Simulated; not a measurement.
**Strain response of Cs₂Se**

Computed with DFT PBEsol, scalar-relativistic, plane waves, PAW. Settings: 420 eV cutoff, 6×6×2 k-mesh, Gaussian smearing of 0.02 eV, no spin polarisation.

Reference structure (relaxed):

```
CELL_PARAMETERS angstrom
5.86191 0.00000 0.00000
-2.93096 5.07657 0.00000
0.00000 0.00000 14.35325
ATOMIC_POSITIONS crystal
Cs 0.33333 0.66667 0.41664
Cs 0.33333 0.66667 0.91670
Cs 0.00000 0.00000 0.74997
Cs 0.00000 0.00000 0.25003
Cs 0.66667 0.33333 0.08330
Cs 0.66667 0.33333 0.58336
Se 0.00000 0.00000 0.00000
Se 0.66667 0.33333 0.33333
Se 0.33333 0.66667 0.66667
```

Deformation: shear that moves c along a by the strain times its height over the a-b plane, the cell held and the atoms relaxed, all within the symmetry that the strain leaves. Energies are extrapolated to zero smearing. Gaps are Kohn–Sham gaps, read on the k-mesh where the zone wasn't searched.

Spin-orbit coupling is left out, which matters for the bands and energies of heavy elements.

| strain (%) | ΔE (meV/atom) | a (Å) | b (Å) | c (Å) | gap (eV) |
| --- | --- | --- | --- | --- | --- |
| +0.0 | 0.0 | 5.862 | 5.862 | 14.353 | 1.85 |
| +1.5 | 0.2 | 5.862 | 5.862 | 14.355 | 1.84 |
| +3.0 | 0.8 | 5.862 | 5.862 | 14.360 | 1.84 |
| +4.5 | 1.9 | 5.862 | 5.862 | 14.368 | 1.83 |
| +6.0 | 3.3 | 5.862 | 5.862 | 14.379 | 1.82 |

**Question.** What stiffness (1/V) d²E/dε² at zero strain does a cubic fit over all points give?

**Answer.** A cubic fit gives (1/V) d²E/dε² = 6 GPa at zero strain (the shear constant for this plane and direction).

Time and hardware: 6 of the runs behind this (inputs of 9 atoms) needed 39 s to 4.7 min of wall time each (median 71 s), on one thread (processor not recorded). For example: PBEsol single point, 39 s; PBEsol relaxation (4 runs), 56 to 89 s each. Each time covers all that its run computed. The program was a development build.
